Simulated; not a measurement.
A plane-wave DFT run (scalar-relativistic PAW potentials unless the input names others): input and command.

```yaml
crystal:
  lattice:
    - [5.8275219161, 0.0, 0.0]
    - [0.0, 3.7443933567, 0.0]
    - [0.0, 0.0, 6.1906798886]
  atoms:
    - { symbol: Ge, position: [0.8132402382, 0.75, 0.5874295388] }
    - { symbol: Ge, position: [0.1867597618, 0.25, 0.4125704612] }
    - { symbol: Ge, position: [0.6867597618, 0.25, 0.0874295388] }
    - { symbol: Ge, position: [0.3132402382, 0.75, 0.9125704612] }
    - { symbol: Pt, position: [0.0019993736, 0.75, 0.1929409298] }
    - { symbol: Pt, position: [0.9980006264, 0.25, 0.8070590702] }
    - { symbol: Pt, position: [0.4980006264, 0.25, 0.6929409298] }
    - { symbol: Pt, position: [0.5019993736, 0.75, 0.3070590702] }
basis:
  ecutwfc: 420
kpoints:
  mp_grid: { grid: [6, 10, 6] }
hamiltonian:
  xc: pbe
scf:
  occupations: { method: gaussian, width: 0.1 }
  max_iter: 80
output:
  forces: true
  eigenvalues: true
  stress: true
total_charge: 0.5
```

```bash
dft run input.yaml --threads 1 --pin off --max-ram 2560MiB --backend cpu --events-out ev --progress --plain --runs-dir out
```

Abridged log:
```
Basis set: ecut = 420 eV, 2635 PW (Γ), exchange–correlation on 80×54×90 points (8 copies of the dense FFT grid, shifted against one another)
Bands: 77, of which v1, the nominal top of the filled ones, is band 64 counted from 1 (63 counted from 0)
Symmetry: 8 space group operations
k-points: 96 of 360
SCF iter   1: F=—  HF=-67284.237018 eV  |F-HF|=—  |Δ(HF+E_count)|=         —  Δρ=1.80e-2  dr2=3.70e-1  ethr=1.77e-3  ⟨swp⟩=5.2  Hψ=24029  notcnv=0  defer=151
SCF iter   2: F=—  HF=-67284.144709 eV  |F-HF|=—  |Δ(HF+E_count)|=   9.23e-2  Δρ=7.93e-3  dr2=7.69e-2  ethr=2.90e-4  ⟨swp⟩=3.0  Hψ=13687  notcnv=0  defer=497
SCF iter   3: F=—  HF=-67284.121713 eV  |F-HF|=—  |Δ(HF+E_count)|=   2.30e-2  Δρ=2.06e-3  dr2=4.92e-3  ethr=6.03e-5  ⟨swp⟩=3.0  Hψ=13135  notcnv=0  defer=497
SCF iter   4: F=—  HF=-67284.120629 eV  |F-HF|=—  |Δ(HF+E_count)|=   1.08e-3  Δρ=7.34e-4  dr2=8.11e-4  ethr=3.86e-6  ⟨swp⟩=2.0  Hψ=10182  notcnv=0  defer=497
SCF iter   5: F=—  HF=-67284.120485 eV  |F-HF|=—  |Δ(HF+E_count)|=   1.44e-4  Δρ=2.61e-4  dr2=1.37e-4  ethr=6.36e-7  ⟨swp⟩=2.0  Hψ=8856  notcnv=0  defer=497
SCF iter   6: F=—  HF=-67284.120490 eV  |F-HF|=—  |Δ(HF+E_count)|=   4.96e-6  Δρ=7.27e-5  dr2=8.59e-6  ethr=1.08e-7  ⟨swp⟩=2.0  Hψ=11249  notcnv=0  defer=497
SCF iter   7: F=—  HF=-67284.120404 eV  |F-HF|=—  |Δ(HF+E_count)|=   8.62e-5  Δρ=2.09e-5  dr2=6.36e-7  ethr=6.74e-9  ⟨swp⟩=2.0  Hψ=11317  notcnv=0  defer=497
SCF iter   8: F=-67284.120404 eV  HF=-67284.120404 eV  |F-HF|=1.31e-8  |Δ(HF+E_count)|=   5.44e-7  Δρ=3.96e-6  dr2=1.77e-8  ethr=7.84e-11  ⟨swp⟩=8.9  Hψ=29398  notcnv=0
SCF 1 converged in 8 iterations: F = -67284.120404 eV  dr2 = 1.77e-8
SCF converged after 8 iterations
Free energy (F): -67284.120404 eV
Harris-Foulkes:  -67284.120404 eV  (|F-HF|=1.31e-8)
Internal energy: -67284.106650 eV  (E = F + TS)
E sigma→0 (E₀):  -67284.113527 eV
Entropy (-TS):   -0.013754 eV (-1.719 meV/atom)
Fermi energy:    16.652060 eV
--- Forces (eV/Å), atoms counted from 1 ---
  atom   1  Ge     0.00046315     0.00000000     0.02430699
  atom   2  Ge    -0.00046315     0.00000000    -0.02430699
  atom   3  Ge    -0.00046315     0.00000000     0.02430699
  atom   4  Ge     0.00046315     0.00000000    -0.02430699
  atom   5  Pt     0.02401560     0.00000000    -0.01549016
  atom   6  Pt    -0.02401560     0.00000000     0.01549016
  atom   7  Pt    -0.02401560     0.00000000    -0.01549016
  atom   8  Pt     0.02401560     0.00000000     0.01549016
--- Stress (GPa, compression-positive) ---
       -1.119507       0.000000       0.000000
        0.000000      -0.663356       0.000000
        0.000000       0.000000      -0.333724
  P = ⅓ Tr σ = -0.7055 GPa (-7.055 kbar)
```

Problem. Find the fault.

Solution. The fault is a net charge on a solid that should be neutral, 0.5 electrons a cell too few, offset by a uniform background, so that energy and pressure hang on that convention (total_charge: not typed → 0.5, the first being the value of the sound run). Setting it back cures it. The run converged all the same, with a total energy on another zero, pressure -0.71 GPa (with the neutralising background of the charged cell), largest force 0.029 eV/Å, no gap on the mesh, so convergence alone doesn't show that an input is right. A reference run on usual settings, whose relaxation ended at this geometry, converged, and the end of its own relaxation has pressure -0.01 GPa, largest force 0.006 eV/Å, no gap on the mesh.

The run took 32 s on 1 thread of Intel(R) Xeon(R) 6975P-C (Granite Rapids) (shared host), peak memory 0.88 GiB.